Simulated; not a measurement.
## MnAl on a mismatched substrate

The calculation used an electronic-structure code, DFT PBEsol, scalar-relativistic, plane waves, PAW. (420 eV cutoff, 16×16×12 k-mesh, Gaussian smearing of 0.10 eV, collinear spin)

Starting point, cell and atoms relaxed:

```
Mn Al
1.0
     2.73313    0.00000    0.00000
     0.00000    2.73313    0.00000
     0.00000    0.00000    3.40861
Mn Al
1 1
Cartesian
  1.3666 1.3666 1.7043
  0.0000 0.0000 0.0000
```

The a-b plane is strained alike in both directions, as on a substrate, while c and the atoms relax within the symmetry that the strain leaves. Stress is positive in compression; energies are free energies at the smearing used, per atom. In a metal the modulus and the response of c depend on the k mesh and the smearing, and in simple metals such as Al they can be off by tens of per cent.

```
strain (%) c (Å)  σ in plane (GPa)  ΔE (meV/atom)
      -3.0  3.5586              6.39          14.80
      -2.0  3.5090              4.05           6.51
      -1.0  3.4560              2.08           1.63
      +0.0  3.4086              0.00           0.00
      +1.0  3.3626             -1.98           1.60
      +2.0  3.3145             -3.70           6.15
      +3.0  3.2620             -5.03          13.04
```

Q: Get the biaxial modulus twice, from the stresses and from the energies of the innermost pair.

A: From stress: M = −Δσ/Δε = (2.08 − (-1.98)) / 0.020 = 203 GPa. Two in-plane directions each store σε/2, so the energy density is Mε²: M = (mean ΔE)/(V ε²) = 1.61 meV / (12.731 Å³ × 0.010²) × 0.16022 GPa Å³/meV = 203 GPa. The two agree.

Q: How well does Mε², with M from the stresses, predict the outermost points?

A: 14.5 meV predicted against 14.8 computed at -3.0 %; 14.5 meV predicted against 13.0 computed at +3.0 %. The departures hold terms beyond second order and the noise of the energies.

Q: How does c respond, and up to what thickness can a film with 1 % or 2 % misfit stay coherent on a thick substrate?

A: c answers with ε_c = −1.37 ε. In an isotropic solid that ratio is 2ν/(1 − ν), so ν = r/(2 + r) = 0.41. A film of thickness h stores Mε²h per area, 20.3 mJ/m² per nm at 1 %. The Matthews–Blakeslee balance for pure edge misfit dislocations, h = b/(8πf(1 + ν)) × (ln(h/b) + 1), with b taken as the in-plane vector a = 2.73 Å, solved by iteration, gives 2.5 nm at f = 1 % and 0.8 nm at 2 %. This is an isotropic estimate in which the moduli cancel; the real Burgers vector, glide system, anisotropy and slow kinetics can shift it by a factor of a few, mostly upward.

Wall-clock times with 2 atoms in the input, where recorded: PBEsol single point, 17 s; PBEsol cell relaxation (6 runs), 1.9 to 2.5 min each. They ran on one thread (processor not recorded). The times give a sense of scale, and aren't a controlled comparison. The program was a development build.
